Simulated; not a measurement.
Fe (Fmmm), DFT, LDA, PAW with the program's default frozen-core files, scalar-relativistic.

Command: `dft run input.yaml --threads 1 --pin off --max-ram 3072MiB --backend cpu --events-out ev --progress --plain --runs-dir out`

```yaml
crystal:
  lattice:
    - [1.7000753688, -1.7262356591, 0.0]
    - [1.7000753688, 1.7262356591, 0.0]
    - [0.0, 0.0, 3.7097032485]
  atoms:
    - { symbol: Fe, position: [0.5, 0.5, 0.5], spin: -1.215 }
    - { symbol: Fe, position: [0.0, 0.0, 0.0], spin: 1.585 }
magnetization:
  spin_polarized: true
  initial_magnetization: 0.37
  spin_locking: { lock_magnetization: hard }
kpoints:
  mp_grid: { grid: [13, 13, 9] }
scf:
  occupations: { method: fixed }
  max_iter: 50
  lower_state_search: "off"
hamiltonian:
  xc: lda
  pseudopotentials: { kind: paw }
output:
  forces: true
  stress: true
  eigenvalues: true
```

How does this run end?

The input was rejected before any iteration. Fixed occupations need whole electron counts in each spin channel, which a fractional held moment doesn't give.
```
Error: inconsistent input (scf.occupations.method, magnetization.initial_magnetization): a σ = 0 step fill (method: fixed, or a smearing width below the step floor) with lock_magnetization: hard fills the spin channels independently at N_up = (N_el + M)/2 = 16.185 and N_down = (N_el − M)/2 = 15.815 (N_el = 32, M = 0.37) — both must be integers for a σ = 0 step fill; set magnetization.initial_magnetization to an even integer, or use a smearing method with a finite width, such as fermi_dirac
```

The run behind this (2 atoms in its input) lasted 0.1 s of wall time on one thread of Arm Neoverse V1, with a peak memory of 0.073 GiB. The host was shared, so the time is rough. The program was a development build.
